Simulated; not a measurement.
**InGaP2: dependence on the functional**

Method: plane-wave DFT with PAW. The atoms stay where they are, in a cell that isn't relaxed at these levels; pressure is positive in compression.

```
CELL_PARAMETERS angstrom
2.02737 1.17050 6.63434
-2.02737 1.17050 6.63434
0.00000 -2.34101 6.63434
ATOMIC_POSITIONS crystal
In 0.50025 0.50025 0.50025
Ga 0.00022 0.00022 0.00022
P 0.11958 0.11958 0.11958
P 0.62996 0.62996 0.62996
```

```json
{
  "occupation rule": "Gaussian smearing, 0.02 eV",
  "spin treatment": "unpolarised"
}
```

```json
{"functional": "r2SCAN", "mesh": "12×12×12", "cutoff (eV)": "500", "gap on mesh (eV)": "0.95", "P (GPa)": "-1.9", "largest force (eV/Å)": "0.049"}
{"functional": "PBE", "mesh": "12×12×12", "cutoff (eV)": "420", "gap on mesh (eV)": "0.55", "P (GPa)": "0.1", "largest force (eV/Å)": "0.063"}
{"functional": "HSE06", "mesh": "6×6×6", "cutoff (eV)": "420", "gap on mesh (eV)": "1.34", "P (GPa)": "-1.9", "largest force (eV/Å)": "0.094"}
```

What do the runs give for LDA, PBEsol?

They give:

| functional | mesh | cutoff (eV) | gap on mesh (eV) | P (GPa) | largest force (eV/Å) |
| --- | --- | --- | --- | --- | --- |
| LDA | 12×12×12 | 420 | 0.36 | -4.4 | 0.071 |
| PBEsol | 12×12×12 | 420 | 0.48 | -2.6 | 0.057 |

Wall time of the runs with 4 atoms in the input: LDA single point, 76 s; PBEsol single point, 79 s; PBE single point, 80 s; r2SCAN single point, 91 s; HSE06 single point, 12 min. They ran on one thread of Intel Xeon at 2.5 GHz (Skylake/Cascade Lake) or virtual AMD Turin (Zen 5). The times give a sense of scale, and aren't a controlled comparison. The hosts were shared with other jobs. The program was a development build.
